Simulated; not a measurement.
# YSi (Cmcm): a series of runs

Aim: see how the results for YSi move with the level of theory and the settings. Levels: LDA, PBEsol, r2SCAN, PBE. Tasks: phonons, band structure, density of states, single point, equation of state.

All numbers are computed with an electronic-structure code; they aren't measurements. Logs are shortened: lines on timing, memory, paths and dates and some standing lists are left out, and cuts for length are marked.

## Step 1: The crystal as given

It takes space group Cmcm (No. 63, orthorhombic). Conventional cell: a = 4.287 Å, b = 10.568 Å, c = 3.834 Å, α = 90.00°, β = 90.00°, γ = 90.00°. Around Y (site symmetry m2m) lie 7 Si at 2.96 to 3.13 Å. Si (site symmetry m2m) has 2 Si at 2.49 Å as nearest neighbours.

The cell is a database's computed one.

## Step 2: Phonons, LDA

The input, input.yaml:

```yaml
crystal:
  lattice:
    - [2.1432990152, -5.2837738283, 0.0]
    - [2.1432990152, 5.2837738283, 0.0]
    - [0.0, 0.0, 3.83365494]
  atoms:
    - { symbol: "Y", position: [0.85937218, 0.14062782, 0.25] }
    - { symbol: "Y", position: [0.14062782, 0.85937218, 0.75] }
    - { symbol: Si, position: [0.57552388, 0.42447612, 0.25] }
    - { symbol: Si, position: [0.42447612, 0.57552388, 0.75] }
hamiltonian:
  xc: lda
  pseudopotentials: { kind: paw }
kpoints:
  mp_grid: { grid: [6, 6, 6] }
scf:
  occupations: { method: fermi_dirac, width: 0.05 }
phonons:
  method: dfpt
```

Potentials or basis: built-in PAW.

The run is started by

```console
dft run input.yaml --threads 2 --pin off --max-ram 5120MiB --backend cpu --events-out ev --progress --plain --runs-dir out
```

Standard output:

```text
Warning: RAYON_NUM_THREADS=2 ignored (pool sized by the plan → 2); use --threads N
zone centre: on kpoints.mp_grid the ground state, and the responses unless they are solved on pairs of k-points, stand on 52 of the mesh's 216 k-points, reduced under 4 symmetry operations, with k and −k counted as one. Each operation leaves every solved displacement unchanged or reverses it
Engine: dft, aarch64-unknown-linux-gnu
Pseudopotentials: kind: paw
Pseudopotential: Y, paw, valence charge 11, recommended cutoff 420 eV (normal), Y.paw
Pseudopotential: Si, paw, valence charge 4, recommended cutoff 420 eV (normal), Si.paw
Functional definition: SPW92
  exchange = slater_x
  correlation = pw_c
Crystal: 4 atoms, lattice volume = 86.830 Å³
Basis set: ecut = 420 eV, 1711 PW (Γ), exchange–correlation on 80×80×60 points (8 copies of the dense FFT grid, shifted against one another)
Bands: 19, of which v1, the nominal top of the filled ones, is band 15 counted from 1 (14 counted from 0)
Symmetry: 8 space group operations
k-points: 52 of 216 (irreducible under 4 space group operations, time reversal used)
Non-local potential: Y, projectors of the file, l = 0: 3, l = 1: 2, l = 2: 2, l = 3: 1
Non-local potential: Si, projectors of the file, l = 0: 2, l = 1: 2, l = 2: 2
PAW form: soft (Blöchl's): semilocal exchange-correlation on the pseudo side does not see the compensation charge
PAW frozen core: Y, regenerated for the run's functional, and the local potential with it (the file was generated under x = pbe(κ = 0.804, μ = 0.2195149727645171), c = pbe(β = 0.06672455060314922))
PAW frozen core: Si, regenerated for the run's functional, and the local potential with it (the file was generated under x = pbe(κ = 0.804, μ = 0.2195149727645171), c = pbe(β = 0.06672455060314922))
PAW one-centre angular grid: Y, 590 points (default); XC on 64 Gauss nodes
PAW one-centre angular grid: Si, 110 points (default); XC on 64 Gauss nodes
Initial density: superposition of atomic densities (neutral atoms: chi_scale 0, normalization atom), corrected by the library's trained network
Initial wavefunctions: pseudopotential atomic-orbital guess
Functional: x = slater, c = lda
SCF iter   1: F=—  HF=-8712.081002 eV  |F-HF|=—  |Δ(HF+E_count)|=         —  Δρ=5.16e-3  dr2=1.21e-2  ethr=1.77e-3  ⟨swp⟩=5.9  Hψ=5155  notcnv=0
preconditioner: auto → Kerker (q_TF=auto, 2.285 Å⁻¹)  [metal: Δε(μ)=0.038 eV  Ē_g=5.508 eV  σ=0.050 eV  W_gap=0.19  n_scr=20 (ndim 8)  ℏωp=14.9 eV  f_vac=0.000  D(μ)=3.70/eV (n_scr^D=26)]
SCF iter   2: F=—  HF=-8712.078212 eV  |F-HF|=—  |Δ(HF+E_count)|=   2.79e-3  Δρ=2.92e-3  dr2=4.40e-3  ethr=4.04e-5  ⟨swp⟩=1.3  Hψ=1470  notcnv=0
SCF iter   3: F=—  HF=-8712.077436 eV  |F-HF|=—  |Δ(HF+E_count)|=   7.76e-4  Δρ=3.81e-4  dr2=1.20e-4  ethr=1.47e-5  ⟨swp⟩=2.3  Hψ=1779  notcnv=0
SCF iter   4: F=—  HF=-8712.077405 eV  |F-HF|=—  |Δ(HF+E_count)|=   3.08e-5  Δρ=7.18e-5  dr2=6.84e-6  ethr=4.01e-7  ⟨swp⟩=2.2  Hψ=1681  notcnv=0
SCF iter   5: F=—  HF=-8712.077406 eV  |F-HF|=—  |Δ(HF+E_count)|=   9.99e-7  Δρ=1.46e-5  dr2=1.99e-7  ethr=2.28e-8  ⟨swp⟩=2.1  Hψ=1309  notcnv=0
SCF iter   6: F=—  HF=-8712.077406 eV  |F-HF|=—  |Δ(HF+E_count)|=   1.75e-7  Δρ=3.01e-6  dr2=1.15e-8  ethr=6.65e-10  ⟨swp⟩=2.5  Hψ=1556  notcnv=0
SCF iter   7: F=—  HF=-8712.077406 eV  |F-HF|=—  |Δ(HF+E_count)|=   1.68e-9  Δρ=4.56e-7  dr2=2.66e-10  ethr=3.83e-11  ⟨swp⟩=2.5  Hψ=1379  notcnv=0
SCF iter   8: F=-8712.077406 eV  HF=-8712.077406 eV  |F-HF|=3.64e-12  |Δ(HF+E_count)|=  4.55e-11  Δρ=1.07e-7  dr2=8.81e-12  ethr=1.00e-12  ⟨swp⟩=4.1  Hψ=4777  notcnv=0
SCF 1 converged in 8 iterations: F = -8712.077406 eV  dr2 = 8.81e-12
DFPT response loops at Γ: preconditioner auto → Kerker (q_TF=auto, 2.285 Å⁻¹) (partly filled bands, converged f_vac=0.000); β = 1.00, the filter's whole step (`scf.mixing.beta` (0.50) is not read by the response loops under this deck's `scf.mixing.preconditioner`; to damp them name `kerker` or `kerker_dos`, under which they read `scf.mixing.beta`, and type it under 1.00, their step now; both keys bind the ground state too); Broyden in place of MSR1
SCF converged after 8 iterations
Free energy (F): -8712.077406 eV
Harris-Foulkes:  -8712.077406 eV  (|F-HF|=3.64e-12)
Internal energy: -8712.048644 eV  (E = F + TS)
E sigma→0 (E₀):  -8712.063025 eV
Entropy (-TS):   -0.028762 eV (-7.191 meV/atom)
Fermi energy:    10.205957 eV
--- Per-component energies (eV) ---
  E_band       = -179.947327
  E_kinetic    = 694.858302
  E_local      = -1199.957821  (includes V_loc(G=0)·N_el)
  E_nonlocal   = 160.594007
  E_hartree    = 388.881900
  E_xc         = -455.466995
  E_vxc        = -494.559242  (∫ρ·V_xc dr)
  E_paw        = -6420.765291  (= ΣΔE_a)
  E_vpaw       = -118.646356  (= ΣTr[D̂ρ^β])
  E_aug_tail   = 0.000014  (compensation charges beyond the density's cutoff)
  E_ewald      = -1881.020594
  E_core_change = 0.827833  (= ΣΔE_core)
  E_smearing   = -0.028762  (= −TS)
  E_closure    = 0.000000  (closes the sum)
  Σ components = -8712.077406   (vs F -8712.077406, Δ=0.00e0)
--- Band table (eV; the first three rows and the last of 52) ---
  k-point 0: bands = ["-31.8988", "-31.8384", "-12.2004", "-12.0146", "-11.9423", "-11.9362", "-11.7889", "-11.7652", "-0.1193", "4.2747", "7.4504", "7.9126", "8.6094", "8.9771", "10.4470", "10.9849", "11.9553", "12.7736", "12.7929"]
  k-point 1: bands = ["-31.8922", "-31.8399", "-12.1691", "-12.0036", "-11.9783", "-11.9356", "-11.8266", "-11.8121", "0.1728", "4.3384", "7.0408", "7.6919", "7.8838", "9.9930", "10.1474", "10.1811", "11.6074", "12.4012", "12.7870"]
  k-point 2: bands = ["-31.8761", "-31.8459", "-12.0861", "-12.0409", "-11.9777", "-11.9548", "-11.9383", "-11.8790", "1.0084", "3.7268", "6.4133", "7.8881", "8.1374", "8.8389", "9.1052", "10.0239", "12.3940", "12.4847", "13.0873"]
  k-point 51: bands = ["-31.8584", "-31.8584", "-12.2077", "-12.2077", "-11.9529", "-11.9529", "-11.8138", "-11.8138", "2.5290", "2.5290", "6.4108", "6.4108", "8.5928", "8.5928", "10.1816", "10.1816", "11.7527", "11.7527", "12.2307"]
--- Phonons (Γ-DFPT): 6 representative perturbations + reference, on 52 of 216 k-points (Σ response iterations 18) ---
  k mesh reduced under 4 symmetry operations, with k and −k counted as one. Each operation leaves every solved displacement unchanged or reverses it
  ASR residual: 6.384e-5 → 0.000e0 eV/Å²; symmetrization residual: 9.601e-6 eV/Å²
  ASR residual per site (eV/Å²): 6.38e-5 6.38e-5 3.61e-5 3.61e-5
  Γ frequencies (cm⁻¹): 0.00 0.00 0.00 141.11 148.30 160.43 217.25 237.51 251.66 272.13 324.40 326.25
  non-analytic LO–TO correction: not included (Born effective charges unavailable; polar crystals: no LO–TO splitting at Γ)
```

It took 31 s on 2 threads of Arm Neoverse V1, shared host; peak memory 0.6 GiB.

Results:

| Quantity | Value |
| --- | --- |
| Free energy | -8712.0774 eV |
| Band gap on the k mesh | none (metal or under the smearing width) |
| Highest phonon frequency at Γ | 326 cm⁻¹ |

Levels at points of the mesh, in eV from the Fermi level:
```csv
k point,band 13,band 14,band 15,band 16,band 17,band 18
"(0.00, 0.00, 0.00)",-1.60,-1.23,0.24,0.78,1.75,2.57
"(0.00, 0.00, -0.50)",-2.06,-2.06,-0.94,-0.94,2.93,2.93
"(0.00, -0.50, 0.00)",-2.27,-1.66,0.43,0.84,1.33,2.27
"(0.00, -0.50, -0.50)",-2.17,-2.17,-0.36,-0.36,3.06,3.06
"(-0.50, -0.50, 0.00)",-1.80,-1.06,-0.65,1.41,1.77,2.03
"(-0.50, -0.50, -0.50)",-1.61,-1.61,-0.02,-0.02,1.55,1.55
```

Phonon frequencies in cm⁻¹ (negative: imaginary):
| q point | frequencies |
| --- | --- |
| (0.000, 0.000, 0.000) | 0 0 0 141 148 160 217 238 252 272 324 326 |

Caveat: the PAW data sets come from PBE, with cores solved anew for the run's functional, which leaves a small shift of forces and pressure.

## Step 3: Band structure, PBEsol

Changes to input.yaml since step 2:

```diff
@@ -11,9 +11,22 @@
 hamiltonian:
-  xc: lda
+  xc: pbesol
   pseudopotentials: { kind: paw }
 kpoints:
-  mp_grid: { grid: [6, 6, 6] }
+  mp_grid: { grid: [7, 7, 7] }
+  band_path:
+    path:
+      - [[0.0, 0.0, 0.0], [0.2911355301, 0.2911355301, 0.0], [0.0, 0.5, 0.0], [0.0, 0.5, 0.5], [0.2911355301, 0.2911355301, 0.5], [0.0, 0.0, 0.5], [0.0, 0.0, 0.0], [-0.5, 0.5, 0.0], [-0.2911355301, 0.7088644699, 0.0], [-0.2911355301, 0.7088644699, 0.5], [-0.5, 0.5, 0.5], [-0.5, 0.5, 0.0]]
+      - [[0.0, 0.0, 0.5], [-0.5, 0.5, 0.5]]
+    npoints: 14
 scf:
   occupations: { method: fermi_dirac, width: 0.05 }
-phonons:
-  method: dfpt
+  n_extra_bands: 10
+output:
+  forces: true
+  stress: true
+  eigenvalues: true
+  fatbands: false
+  write_density: true
+  write_potential: true
+  elf: true
+  volumetric_format: npy
```

Potentials or basis: built-in PAW.

The run is started by

```console
dft run input.yaml --threads 2 --pin off --max-ram 5120MiB --backend cpu --events-out ev --progress --plain --runs-dir out
```

Standard output:

```text
Warning: RAYON_NUM_THREADS=2 ignored (pool sized by the plan → 2); use --threads N
scf.n_extra_bands = 10 over 15 filled bands (N_el = 30.0): the run solves 25 bands
[... 4 set-up lines as earlier in the session ...]
Functional definition: PBEsol
  exchange = pbesol_x
  correlation = pbesol_c
Crystal: 4 atoms, lattice volume = 86.830 Å³
Basis set: ecut = 420 eV, 1711 PW (Γ), exchange–correlation on 80×80×54 points (8 copies of the dense FFT grid, shifted against one another)
Bands: 25, of which v1, the nominal top of the filled ones, is band 15 counted from 1 (14 counted from 0)
[... 1 set-up line as earlier in the session ...]
Space group: Cmcm (ITA 63), of the structure as read, at distance tolerance 4.4e-5 Å
k-points: 64 of 343
[... 5 set-up lines as earlier in the session ...]
[... 24 lines left out ...]
  E_kinetic    = 693.700292
  E_local      = -1191.334391  (includes V_loc(G=0)·N_el)
  E_nonlocal   = 153.802852
  E_hartree    = 387.723439
  E_xc         = -455.551722
  E_vxc        = -493.686009  (∫ρ·V_xc dr)
  E_paw        = -6544.480550  (= ΣΔE_a)
  E_vpaw       = -113.827820  (= ΣTr[D̂ρ^β])
  E_aug_tail   = 0.000016  (compensation charges beyond the density's cutoff)
  E_ewald      = -1881.020594
  E_core_change = 0.360667  (= ΣΔE_core)
  E_smearing   = -0.023923  (= −TS)
  E_closure    = 0.000000  (closes the sum)
  Σ components = -8836.823915   (vs F -8836.823915, Δ=0.00e0)
--- Forces (eV/Å), atoms counted from 1 ---
  atom   1  Y      0.00000000    -0.06896246     0.00000000
  atom   2  Y      0.00000000     0.06896246     0.00000000
  atom   3  Si     0.00000000    -0.03481968     0.00000000
  atom   4  Si     0.00000000     0.03481968     0.00000000
  max |Σ_I F_I| component: 6.94e-18 eV/Å
--- Stress (GPa, compression-positive) ---
       -2.993407       0.000000       0.000000
        0.000000      -2.753163       0.000000
        0.000000       0.000000      -2.360130
  P = ⅓ Tr σ = -2.7022 GPa (-27.022 kbar)
--- Band table (eV; the first three rows and the last of 64) ---
  k-point 0: bands = ["-31.7628", "-31.7025", "-12.0461", "-11.8612", "-11.7927", "-11.7836", "-11.6350", "-11.6161", "-0.0066", "4.4130", "7.5659", "8.0226", "8.7269", "9.0992", "10.5686", "11.1279", "12.1299", "12.9495", "12.9509", "13.4009", "13.5392", "13.6426", "13.9326", "15.5067", "15.6060"]
  k-point 1: bands = ["-31.7579", "-31.7036", "-12.0229", "-11.8530", "-11.8201", "-11.7830", "-11.6623", "-11.6521", "0.2094", "4.4746", "7.3770", "7.7458", "8.0030", "10.1458", "10.3222", "10.3944", "11.8223", "12.6629", "12.9452", "13.4450", "13.7679", "14.5644", "14.6509", "15.4993", "15.7077"]
  k-point 2: bands = ["-31.7453", "-31.7077", "-11.9594", "-11.8761", "-11.8325", "-11.7838", "-11.7687", "-11.7019", "0.8343", "4.1839", "6.4885", "7.9919", "8.1587", "9.2641", "9.5509", "10.3580", "12.1363", "12.4910", "13.1096", "13.8800", "14.2485", "15.1965", "15.4142", "15.9691", "15.9896"]
  k-point 63: bands = ["-31.7245", "-31.7214", "-12.0524", "-12.0327", "-11.8208", "-11.7808", "-11.6781", "-11.6579", "2.0622", "3.2619", "6.0401", "7.1490", "8.5471", "8.9103", "9.9748", "10.5366", "11.6326", "12.2870", "12.4293", "12.7977", "14.3338", "14.6878", "15.6892", "16.3577", "17.4097"]
```

bands.tsv:

```text
# k_distance	band_0	band_1	band_2	band_3	band_4	band_5	band_6	band_7	band_8	band_9	band_10	band_11	band_12	band_13	band_14	band_15	band_16	band_17	band_18	band_19	band_20	band_21	band_22	band_23	band_24
# fermi_ev = 10.396759
[... 189 lines left out ...]
7.997763	-42.119200	-42.119200	-22.451995	-22.451995	-22.196483	-22.196483	-22.059828	-22.059828	-7.749686	-7.749686	-3.857675	-3.857675	-1.684321	-1.684321	-0.093765	-0.093765	1.533218	1.533218	2.014122	2.014122	4.724846	4.724846	5.189075	5.189075	7.759995
8.040232	-42.119198	-42.119198	-22.453182	-22.453182	-22.196491	-22.196491	-22.058621	-22.058621	-7.746168	-7.746168	-3.867968	-3.867968	-1.677223	-1.677223	-0.075121	-0.075121	1.514649	1.514649	1.987199	1.987199	4.743086	4.743086	5.186374	5.186374	7.794651
```

Run time: 8.2 s. Hardware: 2 threads of Arm Neoverse V1, shared host; peak memory 0.48 GiB.

Results:

- Free energy: -8836.8239 eV
- Pressure: -2.7 GPa
- Largest force: 0.069 eV/Å
- Band gap on the k mesh: none (metal or under the smearing width)

Forces on the atoms (eV/Å):
```
Y    0.000 -0.069  0.000
Y    0.000  0.069  0.000
Si   0.000 -0.035  0.000
Si   0.000  0.035  0.000
```

Stress tensor (GPa, compression positive):
```
-2.99  0.00  0.00
 0.00 -2.75  0.00
 0.00  0.00 -2.36
```

Levels at the corners of the path, in eV from the Fermi level:
```tsv
point	band 12	band 13	band 14	band 15	band 16	band 17	band 18	band 19
Γ	-2.37	-1.67	-1.30	0.17	0.73	1.73	2.55	2.55
X	-2.35	-2.16	-1.84	0.61	0.63	1.18	1.54	2.07
S	-2.85	-2.33	-1.72	0.39	0.78	1.26	2.24	2.42
R	-3.15	-2.26	-2.26	-0.42	-0.42	3.04	3.04	3.51
A	-3.42	-2.08	-2.08	-0.25	-0.25	2.28	2.28	3.70
Z	-2.98	-2.12	-2.12	-1.01	-1.01	2.89	2.89	3.50
Γ	-2.37	-1.67	-1.30	0.17	0.73	1.73	2.55	2.55
Y	-2.00	-1.87	-1.12	-0.71	1.37	1.74	1.98	2.20
X1	-2.35	-2.16	-1.84	0.61	0.63	1.18	1.54	2.07
A1	-3.42	-2.08	-2.08	-0.25	-0.25	2.28	2.28	3.70
T	-3.87	-1.68	-1.68	-0.08	-0.08	1.51	1.51	1.99
Y	-2.00	-1.87	-1.12	-0.71	1.37	1.74	1.98	2.20
Z	-2.98	-2.12	-2.12	-1.01	-1.01	2.89	2.89	3.50
T	-3.87	-1.68	-1.68	-0.08	-0.08	1.51	1.51	1.99
```

Caveat: the PAW data sets come from PBE, with cores solved anew for the run's functional, which leaves a small shift of forces and pressure.

(Part 1 of 3 ends here.)
